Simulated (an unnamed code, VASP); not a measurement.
# C63N (substitutional N in diamond): VASP beside the unnamed code

One calculation is typed for both programs; each brings its own data sets. How far apart do they land? The cell is taken from a series of runs on this material, whose earlier steps may have relaxed, scaled, displaced or heated it; both programs get it as it stands.

Method: plane waves, with VASP 6.6.1 beside it; PBE0, in the unnamed code.

## 1. The starting structure

The cell holds 64 atoms: 63 C and 1 N. Its edges and angles: a = 7.143 Å, b = 7.143 Å, c = 7.143 Å, α = 90.0°, β = 90.0°, γ = 90.0°. It derives from C (C (Fd-3m)). Nearest the centre at fractional (0.375, 0.375, 0.375): N64 at 0.23 Å, C26 at 1.54 Å, C41 at 1.55 Å, C48 at 1.55 Å, C4 at 1.79 Å, C13 at 2.50 Å, C20 at 2.50 Å, C14 at 2.50 Å.

## 2. The unnamed code: single point, PBE0

The unnamed code runs on its default PAW (the set named soft_2) files.

With cell and atoms fixed, the geometry can't cause a difference; cores, projectors, grids and the points listed under the comparison can.

input.yaml reads:

```yaml
crystal:
  lattice:
    - [7.14316351, 0.0, 0.0]
    - [0.0, 7.14316351, 0.0]
    - [0.0, 0.0, 7.14316351]
  atoms:
    - { symbol: C, position: [-0.002389739, -0.002676628, 0.249761079] }
    - { symbol: C, position: [-0.002388478, 0.249929619, -0.002845282] }
    - { symbol: C, position: [0.250217442, -0.002673523, -0.00284278] }
    - { symbol: C, position: [0.230291147, 0.230002248, 0.22983501] }
    - { symbol: C, position: [0.123046264, 0.12275927, 0.371512368] }
    - { symbol: C, position: [0.123046095, 0.371682961, 0.122593425] }
    - { symbol: C, position: [0.371973057, 0.122760358, 0.122592766] }
    - { symbol: "N", position: [0.393731671, 0.39344088, 0.393272298] }
    - { symbol: C, position: [0.000370688, 8.3556e-05, 0.749076862] }
    - { symbol: C, position: [0.001663645, 0.250156221, 0.498525239] }
    - { symbol: C, position: [0.250439102, 0.001373737, 0.498525976] }
    - { symbol: C, position: [0.250658928, 0.250370535, 0.749820978] }
    - { symbol: C, position: [0.124855901, 0.124569147, 0.873560585] }
    - { symbol: C, position: [0.128058064, 0.374582043, 0.623560157] }
    - { symbol: C, position: [0.374868351, 0.127767182, 0.623562888] }
    - { symbol: C, position: [0.375653044, 0.37536399, 0.875931446] }
    - { symbol: C, position: [0.001662553, 0.49869718, 0.249986619] }
    - { symbol: C, position: [0.000371521, 0.749246279, -8.6368e-05] }
    - { symbol: C, position: [0.250439324, 0.498695797, 0.001205858] }
    - { symbol: C, position: [0.25065901, 0.749992441, 0.250203048] }
    - { symbol: C, position: [0.128054822, 0.62373176, 0.374415288] }
    - { symbol: C, position: [0.124856162, 0.873730598, 0.124399226] }
    - { symbol: C, position: [0.374870048, 0.623731449, 0.127599705] }
    - { symbol: C, position: [0.375651679, 0.876100152, 0.375194796] }
    - { symbol: C, position: [0.001719951, 0.500226035, 0.749531705] }
    - { symbol: C, position: [0.001719042, 0.74970231, 0.500059097] }
    - { symbol: C, position: [0.256708735, 0.503020448, 0.502849193] }
    - { symbol: C, position: [0.250923643, 0.750813486, 0.750645119] }
    - { symbol: C, position: [0.126092623, 0.624700437, 0.875457888] }
    - { symbol: C, position: [0.126092686, 0.87562605, 0.624532236] }
    - { symbol: C, position: [0.376657987, 0.628141246, 0.627971594] }
    - { symbol: C, position: [0.375064488, 0.874402306, 0.874233687] }
    - { symbol: C, position: [0.498984076, 0.001372712, 0.249983301] }
    - { symbol: C, position: [0.498985475, 0.250152716, 0.001203958] }
    - { symbol: C, position: [0.749533638, 8.2603e-05, -8.7294e-05] }
    - { symbol: C, position: [0.750278679, 0.250370872, 0.250198815] }
    - { symbol: C, position: [0.624019278, 0.127767754, 0.374413831] }
    - { symbol: C, position: [0.624023908, 0.37458402, 0.127596213] }
    - { symbol: C, position: [0.874018138, 0.124567285, 0.124397687] }
    - { symbol: C, position: [0.876385621, 0.375365962, 0.37519477] }
    - { symbol: C, position: [0.500514746, 0.001431617, 0.749534107] }
    - { symbol: C, position: [0.503303737, 0.256423302, 0.50285198] }
    - { symbol: C, position: [0.749992526, 0.001430966, 0.500058033] }
    - { symbol: C, position: [0.751101631, 0.250638659, 0.750644146] }
    - { symbol: C, position: [0.62498894, 0.125805243, 0.875456706] }
    - { symbol: C, position: [0.628426762, 0.376370885, 0.627971304] }
    - { symbol: C, position: [0.875915123, 0.125807323, 0.624531122] }
    - { symbol: C, position: [0.87469162, 0.374777475, 0.874231557] }
    - { symbol: C, position: [0.503309266, 0.503021545, 0.256256313] }
    - { symbol: C, position: [0.500514469, 0.74970335, 0.001262646] }
    - { symbol: C, position: [0.749993489, 0.500228524, 0.001261119] }
    - { symbol: C, position: [0.751102365, 0.750813136, 0.25046999] }
    - { symbol: C, position: [0.628429251, 0.628141109, 0.376204322] }
    - { symbol: C, position: [0.624989505, 0.875625147, 0.125635983] }
    - { symbol: C, position: [0.875915096, 0.624701883, 0.125636674] }
    - { symbol: C, position: [0.874690969, 0.874401488, 0.374607352] }
    - { symbol: C, position: [0.501440044, 0.501152583, 0.752122936] }
    - { symbol: C, position: [0.501440615, 0.752293231, 0.500984382] }
    - { symbol: C, position: [0.752571991, 0.501150681, 0.500982766] }
    - { symbol: C, position: [0.750959934, 0.750672303, 0.750502841] }
    - { symbol: C, position: [0.625930066, 0.625642481, 0.876532741] }
    - { symbol: C, position: [0.625930775, 0.876703072, 0.625473389] }
    - { symbol: C, position: [0.876988962, 0.625640539, 0.625472282] }
    - { symbol: C, position: [0.875508097, 0.875219772, 0.875049976] }
  host:
    repeats: [2, 2, 2]
    atoms:
      - { symbol: C, position: [0.0, 0.0, 0.5] }
      - { symbol: C, position: [0.0, 0.5, 0.0] }
      # ... 6 more atoms of the perfect host
basis:
  ecutwfc: 420
  xc_grid: 2
hamiltonian:
  xc: pbe0
kpoints:
  mp_grid: { grid: [1, 1, 1] }
magnetization:
  spin_polarized: true
  initial_magnetization: 1
  spin_locking: { lock_magnetization: hard }
scf:
  occupations: { method: fermi_dirac, width: 0.01 }
  max_iter: 120
output:
  forces: true
  charged_corrections:
    epsilon: 5.85
    static_epsilon: 5.85
    defect_position: [0.375, 0.375, 0.375]
  eigenvalues: true
checkpoint:
  read: "../relax1.run"
  write: "../point1.run"
  compress: false
  write_wavefunctions: true
  write_every: 100000
```

The run is started by

```console
> dft run input.yaml --threads 2 --pin off --max-ram 3768MiB --backend cpu --events-out ev --progress --plain --runs-dir out
```

Log:

```text
Warning: the atoms were moved onto the symmetric positions of the space group found under crystal.symmetry.tolerance 1.0e-5 (fractional; no operation is sought that the atoms, as they stand in a round, miss by more than twice it, and no atom is moved by as much as it), and the run uses the moved positions. Before a round's move an operation carried an atom to 6.71e-5 Å from where it should land, the largest such dist [...]
[...]
Free energy (F): -16183.653791 eV
Frozen-core exchange: fock
Harris-Foulkes:  -16183.653791 eV  (|F-HF|=7.28e-11)
Internal energy: -16183.653791 eV  (E = F + TS)
E sigma→0 (E₀):  -16183.653791 eV
Fermi energy:    15.794251 (↑ 16.304150, ↓ 14.876349) eV
--- Per-component energies (eV) ---
  E_band       = 617.197148
  E_kinetic    = 5949.778422
  E_local      = -4007.162599  (includes V_loc(G=0)·N_el)
  E_nonlocal   = 1687.792201
  E_hartree    = 894.212408
  E_xc         = -2426.938994
  E_vxc        = -3010.465581  (∫ρ·V_xc dr)
  E_exx        = -697.023081  (= α·E_x^exact, valence–valence)
  E_paw        = -6386.040597  (= ΣΔE_a)
  E_vpaw       = -397.125069  (= ΣTr[D̂ρ^β])
  E_aug_tail   = 0.000666  (compensation charges beyond the density's cutoff)
  E_ewald      = -11197.167490
  E_core_change = -1.104727  (= ΣΔE_core)
  E_smearing   = -0.000000  (= −TS)
  E_closure    = 0.000000  (closes the sum)
  Σ components = -16183.653791   (vs F -16183.653791, Δ=0.00e0)
--- Forces (eV/Å), atoms counted from 1 ---
  atom   1  C      0.04108375     0.04108375    -0.04935804
  atom   2  C      0.04108375    -0.04935804     0.04108375
  atom   3  C     -0.04935804     0.04108375     0.04108375
  atom   4  C     -0.08258893    -0.08258893    -0.08258893
  atom   5  C     -0.06894242    -0.06894242     0.02656710
  atom   6  C     -0.06894242     0.02656710    -0.06894242
  atom   7  C      0.02656710    -0.06894242    -0.06894242
  atom   8  N      0.03737972     0.03737972     0.03737972
  atom   9  C     -0.00025488    -0.00025488    -0.01444458
  atom  10  C      0.00145462     0.04216816    -0.02427054
  atom  11  C      0.04216816     0.00145462    -0.02427054
  atom  12  C      0.01758233     0.01758233    -0.04328185
  atom  13  C     -0.00527121    -0.00527121     0.00553061
  atom  14  C      0.02831541    -0.03198305     0.02466280
  atom  15  C     -0.03198305     0.02831541     0.02466280
  atom  16  C     -0.02014075    -0.02014075     0.01345014
  atom  17  C      0.00145462    -0.02427054     0.04216816
  atom  18  C     -0.00025488    -0.01444458    -0.00025488
  atom  19  C      0.04216816    -0.02427054     0.00145462
  atom  20  C      0.01758233    -0.04328185     0.01758233
  atom  21  C      0.02831541     0.02466280    -0.03198305
  atom  22  C     -0.00527121     0.00553061    -0.00527121
  atom  23  C     -0.03198305     0.02466280     0.02831541
  atom  24  C     -0.02014075     0.01345014    -0.02014075
[...]
atom  57  C      0.01207520     0.01207520    -0.02723828
  atom  58  C      0.01207520    -0.02723828     0.01207520
  atom  59  C     -0.02723828     0.01207520     0.01207520
  atom  60  C     -0.00025470    -0.00025470    -0.00025470
  atom  61  C     -0.00479120    -0.00479120     0.00787715
  atom  62  C     -0.00479120     0.00787715    -0.00479120
  atom  63  C      0.00787715    -0.00479120    -0.00479120
  atom  64  C     -0.00769376    -0.00769376    -0.00769376
  max |Σ_I F_I| component: 1.96e-5 eV/Å
--- Band table (eV) ---
  k-point 0 ↑: bands = ["-11.5141", "-9.9506", "-8.8580", "-8.8580", "-8.8242", "-8.7783", "-8.7783", "-7.5532", "-6.5847", "-6.5847", "-6.5659", "-6.5051", "-6.5051", "-6.4465", "-6.4465", "-6.4050", "-6.3994", "-6.3994", "-6.2910", "-5.3278", "-5.1238", "-5.1238", "-5.0537", "-3.0185", "-2.4314", "-2.4314", "-2.3643", "-2.1985", "-1.9906", "-1.9906", "-1.7988", "-1.7988", "-1.7792", "-1.3908", "-1.2333", "-1.2333", [...]
  k-point 0 ↓: bands = ["-11.4580", "-9.8420", "-8.8472", "-8.8472", "-8.7668", "-8.7668", "-8.7364", "-7.5014", "-6.5714", "-6.5714", "-6.4937", "-6.4937", "-6.4723", "-6.4297", "-6.4297", "-6.3992", "-6.3887", "-6.3887", "-6.2010", "-5.3017", "-5.1109", "-5.1109", "-4.9917", "-2.8877", "-2.4147", "-2.4147", "-2.3281", "-2.1796", "-1.9727", "-1.9727", "-1.7912", "-1.7912", "-1.7362", "-1.3691", "-1.2162", "-1.2162", [...]
```

Run time: 75 s. Hardware: 2 threads of Intel Xeon Platinum 8488C (Sapphire Rapids), shared host; peak memory 1.1 GiB.

## 3. VASP: single point, PBE0

The same cell, functional, mesh and smearing now go to VASP, with its own data sets.

Lines of VASP's logs that name or quote its potential files are left out.

The run reads the wave functions of an earlier VASP run, which isn't shown here.

INCAR reads:

```
SYSTEM = C63N
PREC = Accurate
ENCUT = 520
EDIFF = 1E-06
NELM = 100
ISMEAR = -1
SIGMA = 0.01
LREAL = Auto
ALGO = Normal
LHFCALC = .TRUE.
AEXX = 0.25
GGA = PE
LASPH = .TRUE.
NBANDS = 173
ISPIN = 2
MAGMOM = 0.02 0.02 0.02 0.3 -0.01 -0.01 -0.01 0 0.01 0.01 0 0 0 0 0 0.01 0 0.01 0 0 0 0 0 -0 -0 -0 0 0 0 0 0 0.01 0.01 0 0 0 0 0 0 -0 -0 -0 0 0 0 0 0 -0 -0 -0 0 0 0 0 0 0 0 0 0 -0 -0 -0 0 0.12
PRECFOCK = Fast
LORBIT = 11
LWAVE = .FALSE.
LCHARG = .FALSE.
ISIF = 2
NUPDOWN = 1
```

POSCAR reads:

```
C63N
1.0
    7.1431635104      0.0000000000      0.0000000000
    0.0000000000      7.1431635104      0.0000000000
    0.0000000000      0.0000000000      7.1431635104
C N
63 1
Direct
    0.9976102611      0.9973233719      0.2497610794
    0.9976115225      0.2499296187      0.9971547182
    0.2502174421      0.9973264771      0.9971572197
    0.2302911468      0.2300022477      0.2298350096
    0.1230462637      0.1227592698      0.3715123677
    0.1230460953      0.3716829608      0.1225934245
    0.3719730565      0.1227603581      0.1225927664
    0.0003706881      0.0000835556      0.7490768620
    0.0016636449      0.2501562214      0.4985252388
    0.2504391019      0.0013737372      0.4985259761
    0.2506589276      0.2503705350      0.7498209779
    0.1248559015      0.1245691468      0.8735605846
    0.1280580637      0.3745820433      0.6235601573
    0.3748683509      0.1277671816      0.6235628876
    0.3756530444      0.3753639901      0.8759314456
    0.0016625525      0.4986971796      0.2499866190
    0.0003715207      0.7492462789      0.9999136323
    0.2504393245      0.4986957969      0.0012058581
    0.2506590102      0.7499924407      0.2502030483
    0.1280548216      0.6237317602      0.3744152884
    0.1248561621      0.8737305985      0.1243992264
    0.3748700481      0.6237314492      0.1275997052
    0.3756516792      0.8761001518      0.3751947957
    0.0017199506      0.5002260346      0.7495317051
    0.0017190415      0.7497023102      0.5000590970
    0.2567087351      0.5030204485      0.5028491930
    0.2509236433      0.7508134857      0.7506451188
    0.1260926228      0.6247004370      0.8754578881
    0.1260926856      0.8756260503      0.6245322365
    0.3766579865      0.6281412457      0.6279715944
    0.3750644877      0.8744023058      0.8742336874
    0.4989840759      0.0013727119      0.2499833013
    0.4989854749      0.2501527162      0.0012039581
    0.7495336380      0.0000826031      0.9999127058
    0.7502786790      0.2503708720      0.2501988146
    0.6240192777      0.1277677538      0.3744138314
    0.6240239078      0.3745840199      0.1275962132
    0.8740181382      0.1245672850      0.1243976866
    0.8763856213      0.3753659615      0.3751947696
    0.5005147464      0.0014316168      0.7495341075
    0.5033037370      0.2564233023      0.5028519804
    0.7499925256      0.0014309665      0.5000580327
    0.7511016315      0.2506386593      0.7506441456
    0.6249889396      0.1258052430      0.8754567061
    0.6284267624      0.3763708851      0.6279713035
    0.8759151233      0.1258073233      0.6245311219
    0.8746916202      0.3747774750      0.8742315570
    0.5033092657      0.5030215447      0.2562563127
    0.5005144689      0.7497033496      0.0012626463
    0.7499934892      0.5002285244      0.0012611187
    0.7511023651      0.7508131361      0.2504699900
    0.6284292510      0.6281411086      0.3762043224
    0.6249895047      0.8756251469      0.1256359826
    0.8759150965      0.6247018835      0.1256366741
    0.8746909693      0.8744014877      0.3746073518
    0.5014400445      0.5011525835      0.7521229361
    0.5014406152      0.7522932310      0.5009843822
    0.7525719911      0.5011506808      0.5009827657
    0.7509599340      0.7506723025      0.7505028410
    0.6259300662      0.6256424812      0.8765327413
    0.6259307752      0.8767030722      0.6254733886
    0.8769889622      0.6256405389      0.6254722819
    0.8755080967      0.8752197724      0.8750499763
    0.3937316710      0.3934408798      0.3932722981
```

KPOINTS reads:

```
Automatic mesh
0
Gamma
1 1 1
0 0 0
```

The projector-augmented-wave data sets are C and N (PBE family, release 64).

The run is started by

```console
> export OMP_NUM_THREADS=3
> mpirun -np 1 vasp_gam
```

Log:

```text
[banner, memory and clock lines left out]
running    1 mpi-ranks, on    1 nodes
[...]
Offloading initialized ...    1 GPUs detected
[...]
LDA part: xc-table for (Slater+PW92), standard interpolation
 found WAVECAR, reading the header
 POSCAR, INCAR and KPOINTS ok, starting setup
[...]
reading WAVECAR
 the WAVECAR file was read successfully
 initial charge from wavefunction
 entering main loop
       N       E                     dE             d eps       ncg     rms          rms(c)
DAV:   1    -0.701899783767E+03   -0.70190E+03   -0.84404E+00   720   0.770E+00    0.413E+00
DAV:   2    -0.701938628352E+03   -0.38845E-01   -0.14427E-01   800   0.913E-01    0.253E+00
DAV:   3    -0.701920653746E+03    0.17975E-01   -0.18920E-02   800   0.359E-01    0.138E+00
DAV:   4    -0.701915689278E+03    0.49645E-02   -0.63251E-03   803   0.202E-01    0.733E-01
[...]
DAV:   9    -0.701913717695E+03    0.96116E-05   -0.57975E-06   816   0.720E-03    0.347E-02
DAV:  10    -0.701913715377E+03    0.23179E-05   -0.13653E-06   483   0.365E-03    0.194E-02
DAV:  11    -0.701913715010E+03    0.36700E-06   -0.47139E-07   432   0.233E-03
   1 F= -.70191372E+03 E0= -.70191372E+03  d E =-.629143E-11  mag=     1.0000
```

OUTCAR, selected parts (step 3):

```text
  FREE ENERGIE OF THE ION-ELECTRON SYSTEM (eV)
  ---------------------------------------------------
  free  energy   TOTEN  =      -701.9137150098 eV

  energy  without entropy=     -701.9137150098  energy(sigma->0) =     -701.91371501

 magnetization (x)
# of ion       s       p       d       tot
------------------------------------------
    1        0.006   0.014   0.000   0.020
    2        0.006   0.014   0.000   0.020
    3        0.006   0.014   0.000   0.020
    4        0.038   0.362   0.000   0.400
    5       -0.004  -0.017   0.000  -0.021
    6       -0.004  -0.017   0.000  -0.021
    7       -0.004  -0.017   0.000  -0.021
    8        0.000  -0.000   0.000   0.000
    9        0.001   0.005   0.000   0.006
   10        0.001   0.005   0.000   0.006
   11        0.000   0.002   0.000   0.002
   12        0.001  -0.001   0.000  -0.000
   13        0.000   0.000   0.000   0.000
[...]
--------------------------------------------------
tot          0.108   0.504   0.000   0.613

[... 1 further part left out ...]
```

The run ends at a pressure of -5.80 GPa, with forces up to 0.17 eV/Å.

## 4. Comparison

Known differences besides the potentials themselves: exact exchange at q = 0 is treated differently, which shows on coarse meshes; VASP keeps PBE cores, the unnamed code makes them for the functional; the cutoff is 420 eV in the unnamed code and 520 eV in VASP (PREC = Accurate, projectors in real space); VASP takes a coarser grid for exact exchange (PRECFOCK = Fast); site moments are counted in spheres of each program's own size. Total energies have different zeros and are not compared.

Both answers:

| quantity | unnamed code | VASP | difference |
| --- | --- | --- | --- |
| total moment, fixed by the input (μB) | 1.00 | 1.00 | 0.00 |
| moment on C4 (μB) | 0.30 | 0.40 | -0.10 |
| moment on N64 (μB) | 0.12 | 0.14 | -0.02 |

Forces on 8 of the 64 atoms, those with the largest forces and the largest differences (eV/Å; atoms numbered as in POSCAR):

```csv
atom,"unnamed code x, y, z","VASP x, y, z"
C4,"-0.083, -0.083, -0.083","-0.052, -0.054, -0.054"
C5,"-0.069, -0.069, 0.027","-0.067, -0.068, 0.046"
C6,"-0.069, 0.027, -0.069","-0.067, 0.046, -0.068"
C7,"0.027, -0.069, -0.069","0.047, -0.069, -0.069"
C26,"0.208, -0.015, -0.015","0.171, -0.003, -0.003"
C41,"-0.015, 0.208, -0.015","-0.003, 0.171, -0.009"
C48,"-0.015, -0.015, 0.208","-0.003, -0.009, 0.171"
N64,"0.037, 0.037, 0.037","0.008, 0.009, 0.009"
```

The forces differ by 8.4 meV/Å r.m.s., which is 25.2 % of the r.m.s. force of 0.033 eV/Å (both taken over all components).

## 5. Results

```json
{"r.m.s. force difference (single point, PBE0)": "8.4 meV/Å"}
```

**Reading.** The r.m.s. force difference is 8.4 meV/Å (single point, PBE0), within the 12 meV/Å picked in this series as the mark of a large difference. Such differences can come from data sets, numerical settings and the points named under the comparisons, not from the functional's error against experiment.

[Lines on the potential files, build, host, timing and source positions are cut from VASP's logs without a mark.]

[Logs are printed without paths, hosts, clocks, repeated set-up lines and the standing remarks that a program may print on its own settings, such as how far it seeks lower states.]

[Hosts, paths, dates, database ids (printed as entryN), source tags and the programs' standing remarks are cut or masked in the printed files.]

[VASP runs that did not converge can be left out without a line of their own.]
